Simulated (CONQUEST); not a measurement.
AlN:

```
Al N
1.0
     3.08863    0.00000    0.00000
     0.00000    3.08863    0.00000
     0.00000    0.00000    4.36799
Al N
2 2
Direct
  0.00000 0.00000 0.00000
  0.50000 0.50000 0.50000
  0.00000 0.50000 0.75000
  0.50000 0.00000 0.25000
```

Measurements of this composition are mostly on another form, of space group No. 186.

- Program: CONQUEST 1.3
- Task: single point
- Functional: PBE
- Potentials or basis: PseudoDojo NC PBE, SZ, grid cutoff 150 Ha
- k mesh: 9 × 9 × 6
- Occupations: fermi-dirac, width 0.05 eV
- Spin: no spin polarisation

On this cell: pressure 22.0 GPa; largest force zero by symmetry; band gap on the k mesh 3.99 eV.

The same run follows on a disturbed copy (atoms moved at random, drawn with an rms of 0.05 Å):

```xyz
4
Lattice="3.0886 0.0000 0.0000 0.0000 3.0886 0.0000 0.0000 0.0000 4.3680" Properties=species:S:1:pos:R:3 pbc="T T T"
Al    0.0261    0.0098    4.3557
Al    1.5704    1.5541    2.1717
N     1.5255    3.0757    1.1007
N     3.0698    1.5313    3.2847
```

**Question.** What does the disturbed cell give?

**Answer.** The energy moves by +13.3 meV/atom; pressure 22.7 GPa; largest force 0.974 eV/Å; band gap on the k mesh 3.80 eV.

Forces in eV/Å, atoms in the order of the input:
```
Al  -0.783 -0.466  0.345
Al  -0.783 -0.466  0.345
N    0.760  0.440 -0.345
N    0.760  0.440 -0.345
```

The forces don't sum to zero, so they hold noise of the program's grid.

Caveats: the atomic basis is small; the basis of atomic orbitals isn't converged, which shifts pressures, moduli and gaps; so large a pressure means that the cell lies far from this level's equilibrium, or that cutoff or potentials fall short (some runs); an odd mesh through Γ misses points on the zone boundary, where band edges often lie (some runs); the run breaks the cell's symmetry a little (some runs); the box holds several primitive cells, so bands are folded and the points are those of the box's own zone (some runs).

Timing: two timed runs behind this (PBE single point) needed 14 s of wall time each, on one thread of Intel Xeon Platinum 8488C (Sapphire Rapids). Launch command: `Conquest`. The hosts were shared with other jobs.
